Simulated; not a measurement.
Sc7CBr12: 81Br nuclear quadrupole resonance

Cell: a computed structure from the Materials Project (it need not be an observed phase).

Space group R3:H (No. 146); a = 13.7723, c = 9.2714 Å, γ = 120.00°.

```
site  Wyckoff  site symmetry       x       y       z
 Sc1       3a             3.  0.0000  0.0000  0.4793
 Sc2       9b              1  0.1114  0.9563  0.8656
 Sc5       9b              1  0.1500  0.1080  0.1467
   C       3a             3.  0.0000  0.0000  0.9990
 Br9       9b              1  0.7446  0.1042  0.3335
Br12       9b              1  0.1746  0.1245  0.6684
Br15       9b              1  0.6406  0.7478  0.6729
Br18       9b              1  0.1334  0.9464  0.3349
```

One atom of each set is listed; the run and its k-mesh use a cell of 20 atoms with edges of 8.53, 8.53, 8.53 Å.

Level of theory: DFT, PBE, plane waves and PAW, scalar-relativistic, 420 eV cutoff, Γ-centred 4×4×4 k-points, Fermi–Dirac smearing 0.05 eV.

81Br: I = 3/2, Q = 257.9 mb (year-2017 value). Static lattice, zero field.

Question: Predict the zero-field 81Br lines of each site.

Answer: For I = 3/2 there is one line, ν = (|C_Q|/2)(1 + η²/3)^½.

| site | atoms | V_zz (10²¹ V/m²) | C_Q (MHz) | η | line frequencies (MHz) |
| --- | --- | --- | --- | --- | --- |
| Br9 | 3 | -16.11 | -100 | 0.91 | 56.7 |
| Br12 | 3 | 4.79 | 29.8 | 0.72 | 16.2 |
| Br15 | 3 | -16.34 | -102 | 0.91 | 57.5 |
| Br18 | 3 | -3.70 | -23.1 | 0.83 | 12.8 |

Question: And for ⁷⁹Br (I = 3/2, Q = 308.7 mb) on Br15?

Answer: C_Q scales with Q to -122 MHz, with lines at 68.8 MHz.

The run finds no gap above 0.1 eV (a metal, or nearly one), so the gradients can move by 10 % or more with the k-mesh.

The run took 2.1 min of wall time (2.1 min of CPU time) and 0.96 GiB at its peak, on 1 thread of Arm Neoverse V2 (aarch64; 8 cores open to the job, memory cap 2.5 GiB, no GPU), a shared host with a load of 0.6 a core.
